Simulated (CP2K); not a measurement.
# CrAgS2 (R3m) in CP2K: reference runs

Aim: a first look at CrAgS2 with PBE, on the cell as given and on a disturbed one.

All numbers are computed with CP2K 2026.2; they aren't measurements. Logs are shortened: lines on timing, memory, paths and dates and some standing lists are left out, and cuts for length are marked.

## (1) Starting point

It takes space group R3m (No. 160, trigonal). The conventional cell has a = 3.497 Å, b = 3.497 Å, c = 20.481 Å, α = 90.00°, β = 90.00°, γ = 120.00°. Around Ag (site symmetry 3m) lie 4 S at 2.36 to 2.71 Å. Cr (site symmetry 3m) has 6 S at 2.39 to 2.45 Å as nearest neighbours. Around S (site symmetry 3m) lie 3 Cr at 2.45 Å and 3 Ag at 2.71 Å. S (site symmetry 3m) is surrounded by 1 Ag at 2.36 Å and 3 Cr at 2.39 Å.

## (2) Single point, PBE, collinear spin, ferromagnetic start

File crags2_scf.inp:

```
&GLOBAL
  PROJECT crags2_scf
  RUN_TYPE ENERGY_FORCE
  PRINT_LEVEL LOW
&END GLOBAL
&FORCE_EVAL
  METHOD QS
  STRESS_TENSOR ANALYTICAL
  &DFT
    BASIS_SET_FILE_NAME BASIS_MOLOPT_UCL
    BASIS_SET_FILE_NAME BASIS_MOLOPT_UZH
    POTENTIAL_FILE_NAME GTH_POTENTIALS
    UKS T
    MULTIPLICITY 4
    &MGRID
      CUTOFF 500
      REL_CUTOFF 60
      NGRIDS 4
    &END MGRID
    &QS
      METHOD GPW
      EPS_DEFAULT 1.0E-10
    &END QS
    &KPOINTS
      SCHEME MONKHORST-PACK 9 9 9
      GAMMA_CENTERED T
      SYMMETRY T
      SYMMETRY_BACKEND SPGLIB
    &END KPOINTS
    &SCF
      SCF_GUESS ATOMIC
      EPS_SCF 1.0E-6
      MAX_SCF 150
      ADDED_MOS 20 23
      CHOLESKY OFF
      EPS_EIGVAL 1.0E-7
      &DIAGONALIZATION ON
        ALGORITHM STANDARD
      &END DIAGONALIZATION
      &MIXING ON
        METHOD PULAY_MIXING
        ALPHA 0.4
        BETA 1.5
        NBUFFER 6
      &END MIXING
      &SMEAR ON
        METHOD FERMI_DIRAC
        ELECTRONIC_TEMPERATURE 580.23
      &END SMEAR
    &END SCF
    &XC
      &XC_FUNCTIONAL PBE
      &END XC_FUNCTIONAL
    &END XC
    &PRINT
      &KPOINTS ON
      &END KPOINTS
      &MULLIKEN ON
      &END MULLIKEN
      &MO ON
        ENERGIES T
        OCCUPATION_NUMBERS T
        &EACH
          QS_SCF 0
        &END EACH
        ADD_LAST NUMERIC
      &END MO
      &LOWDIN ON
      &END LOWDIN
      &HIRSHFELD ON
        SHAPE_FUNCTION DENSITY
      &END HIRSHFELD
    &END PRINT
  &END DFT
  &SUBSYS
    &CELL
      A 3.4974000000 0.0000000000 0.0000000000
      B -1.7487000000 3.0288372472 0.0000000000
      C -1.7487000000 -1.0096124157 6.8270000000
      PERIODIC XYZ
    &END CELL
    &COORD
      SCALED
      Ag  0.6880000000 0.8440000000 0.5320000000
      Cr  0.0000000000 0.0000000000 0.0000000000
      S   0.5318000000 0.2659000000 0.7977000000
      S   0.4574000000 0.7287000000 0.1861000000
    &END COORD
    &KIND Ag
      BASIS_SET TZVP-MOLOPT-SR-GTH-q11
      POTENTIAL GTH-PBE-q11
    &END KIND
    &KIND Cr
      BASIS_SET TZVP-MOLOPT-SR-GTH-q14
      POTENTIAL GTH-PBE-q14
      MAGNETIZATION 3.0
    &END KIND
    &KIND S
      BASIS_SET TZVP-MOLOPT-PBE-GTH-q6
      POTENTIAL GTH-PBE-q6
      POTENTIAL_FILE_NAME POTENTIAL_UZH
    &END KIND
    &PRINT
      &ATOMIC_COORDINATES ON
      &END ATOMIC_COORDINATES
      &CELL ON
      &END CELL
    &END PRINT
  &END SUBSYS
  &PRINT
    &FORCES ON
    &END FORCES
    &STRESS_TENSOR ON
    &END STRESS_TENSOR
  &END PRINT
&END FORCE_EVAL
```

Potentials or basis: GTH_POTENTIALS Ag GTH-PBE-q11, Cr GTH-PBE-q14; POTENTIAL_UZH S GTH-PBE-q6; TZVP-MOLOPT-SR-GTH, TZVP-MOLOPT-PBE-GTH basis.

Run with:

```console
OMP_NUM_THREADS=1 mpirun -n 3 cp2k.psmp -i crags2_scf.inp -o crags2_scf.out
```

crags2_scf.out:

```text

 CP2K| version string:                                       CP2K version 2026.2
 CP2K| Input file name                                            crags2_scf.inp

 GLOBAL| Force Environment number                                              1
 GLOBAL| Basis set file name                                    BASIS_MOLOPT_UCL
 GLOBAL| Potential file name                                      GTH_POTENTIALS
 GLOBAL| MM Potential file name                                     MM_POTENTIAL
 GLOBAL| Coordinate file name                                      __STD_INPUT__
 GLOBAL| Method name                                                        CP2K
 GLOBAL| Project name                                                 crags2_scf
 GLOBAL| Run type                                                   ENERGY_FORCE
 GLOBAL| FFT library                                                       FFTW3
 GLOBAL| Diagonalization library                                       ScaLAPACK
 GLOBAL| Cholesky decomposition library                                ScaLAPACK
 GLOBAL| DGEMM library                                                      BLAS
 GLOBAL| Direct generalized diagonalization requested                          F
 GLOBAL| Matrix multiplication library                                 ScaLAPACK
 GLOBAL| Global print level                                                  LOW
 GLOBAL| Total number of message passing processes                             3
 GLOBAL| Number of threads for this process                                    1
 GLOBAL| CPU model name                                 Intel(R) Xeon(R) 6975P-C

 CELL| Volume [angstrom^3]:                                            72.318789
 CELL| Vector a [angstrom]:       3.497     0.000     0.000   |a| =     3.497400
 CELL| Vector b [angstrom]:      -1.749     3.029     0.000   |b| =     3.497400
 CELL| Vector c [angstrom]:      -1.749    -1.010     6.827   |c| =     7.119354
 CELL| Angle (b,c), alpha [degree]:                                    90.000000
 CELL| Angle (a,c), beta  [degree]:                                   104.218845
 CELL| Angle (a,b), gamma [degree]:                                   120.000000
 CELL| Numerically orthorhombic:                                              NO
 CELL| Periodicity                                                           XYZ

 CELL_REF| Volume [angstrom^3]:                                        72.318789
 CELL_REF| Vector a [angstrom     3.497     0.000     0.000   |a| =     3.497400
 CELL_REF| Vector b [angstrom    -1.749     3.029     0.000   |b| =     3.497400
 CELL_REF| Vector c [angstrom    -1.749    -1.010     6.827   |c| =     7.119354
 CELL_REF| Angle (b,c), alpha [degree]:                                90.000000
 CELL_REF| Angle (a,c), beta  [degree]:                               104.218845
 CELL_REF| Angle (a,b), gamma [degree]:                               120.000000
 CELL_REF| Numerically orthorhombic:                                          NO
 CELL_REF| Periodicity                                                       XYZ
[... 9 lines left out ...]
 TOTAL NUMBERS AND MAXIMUM NUMBERS

  Total number of            - Atomic kinds:                                   3
                             - Atoms:                                          4
[... 160 lines left out ...]

 MO| ALPHA EIGENVALUES AND OCCUPATION NUMBERS FOR K POINT 1
 MO|
 MO|  Index      Eigenvalue [a.u.]        Eigenvalue [eV]             Occupation
 MO|      1              -2.525366             -68.718710               1.000000
 MO|      2              -1.374390             -37.399059               1.000000
 MO|      3              -1.374216             -37.394307               1.000000
 MO|      4              -1.373751             -37.381674               1.000000
 MO|      5              -0.217354              -5.914509               1.000000
 MO|      6              -0.212970              -5.795197               1.000000
[... 636 lines left out ...]
 MO|     39               0.979605              26.656418               0.000000
 MO|     40               1.008246              27.435774               0.000000
 MO| Sum:                                                              17.000000
 MO| E(Fermi):            0.258490 a.u.          7.033869 eV
 MO| Band gap:            0.122490 a.u.          3.333110 eV

 [... the levels of further k-points ...]

  Integrated spin density:                                          2.9999952889
  Integrated absolute spin density:                                 3.3132060935

 !-----------------------------------------------------------------------------!
                     Mulliken Population Analysis

 #  Atom  Element  Kind  Atomic population (alpha,beta) Net charge  Spin moment
       1     Ag       1         5.325298     5.265637     0.409065     0.059661
       2     Cr       2         8.636239     5.319035     0.044726     3.317205
       3     S        3         3.059465     3.208546    -0.268011    -0.149082
       4     S        3         2.978996     3.206784    -0.185780    -0.227788
 # Total charge and spin       19.999998    17.000002     0.000000     2.999995

 !-----------------------------------------------------------------------------!

 !-----------------------------------------------------------------------------!
                           Hirshfeld Charges

  #Atom  Element  Kind  Ref Charge     Population       Spin moment  Net charge
      1       Ag     1      11.000    5.427   5.395            0.032      0.178
      2       Cr     2      14.000    8.295   5.434            2.861      0.271
      3       S      3       6.000    3.150   3.084            0.066     -0.234
      4       S      3       6.000    3.128   3.087            0.041     -0.215

  Total Charge                                                           -0.000
 !-----------------------------------------------------------------------------!

 LOWDIN POPULATION ANALYSIS

 #  Atom  Element  Kind  Atomic population (alpha,beta) Net charge  Spin moment
       1     Ag       1         6.181890     6.150038    -1.331928     0.031852
       2     Cr       2         8.889396     5.868002    -0.757399     3.021394
       3     S        3         2.442593     2.451693     1.105714    -0.009100
       4     S        3         2.486118     2.530269     0.983613    -0.044150
 # Total charge and spin       19.999998    17.000002     0.000000     2.999995

 ENERGY| Total FORCE_EVAL ( QS ) energy [hartree]           -144.376832259363567

 FORCES| Atomic forces [hartree/bohr]
 FORCES|   Atom     x               y               z               |f|
 FORCES|      1 -1.15675100E-06 -8.72750087E-07  9.50736061E-03   9.50736072E-03
 FORCES|      2 -1.02812201E-07 -1.97747575E-07 -1.77474545E-03   1.77474546E-03
 FORCES|      3  1.30595833E-06  1.00534893E-06  4.39365009E-03   4.39365040E-03
 FORCES|      4 -3.24322314E-06 -2.22578515E-06 -1.21919821E-02   1.21919828E-02
 FORCES| Sum    -3.19682802E-06 -2.29093388E-06 -6.57168864E-05
 FORCES| Total atomic force                                       6.58344686E-05

 STRESS| Analytical stress tensor [bar]
 STRESS|                        x                   y                   z
 STRESS|      x        1.62430526289E+04   1.80467181670E+01  -6.81758302449E+00
 STRESS|      y        1.80467181670E+01   1.62064415175E+04  -5.54515550326E+00
 STRESS|      z       -6.81758302449E+00  -5.54515550326E+00   2.54555633898E+04
 STRESS| 1/3 Trace                                             1.93016858454E+04
 STRESS| Determinant                                           6.70096597600E+12

 STRESS| Eigenvectors and eigenvalues of the analytical stress tensor [bar]
 STRESS|                        1                   2                   3
 STRESS| Eigenvalues   1.61990407830E+04   1.62504449776E+04   2.54555717755E+04
 STRESS|      x          -0.379350314326      0.925252824706     -0.000741211552
 STRESS|      y           0.925253080764      0.379349937870     -0.000600978607
 STRESS|      z           0.000274878597      0.000913789695      0.999999544715
```

Run time: 1.8 min. Hardware: 3 MPI ranks of Intel Xeon 6975P-C (Granite Rapids), shared host.

What came out:

```
Free energy       : -3928.6934 eV
Pressure          : 1.9 GPa
Largest force     : 0.627 eV/Å
Net moment        : 3.00 μB per cell
Absolute moment   : 3.31 μB per cell
Site moments      : Ag +0.06; Cr +3.32; S -0.15, -0.23 μB
Mulliken charges  : Ag +0.41; Cr +0.04; S -0.27, -0.19 e
Hirshfeld charges : Ag +0.18; Cr +0.27; S -0.23, -0.21 e
```

Forces on the atoms (eV/Å):
```
Ag   0.000  0.000  0.489
Cr   0.000  0.000 -0.091
S    0.000  0.000  0.226
S    0.000  0.000 -0.627
```

Caveat: Mulliken charges move with the basis; the basis of atomic orbitals isn't converged, which shifts pressures, moduli and gaps; a cell with one magnetic atom can't hold antiferromagnetic order, which such compounds often take.

(Part 1 of 2 ends here.)
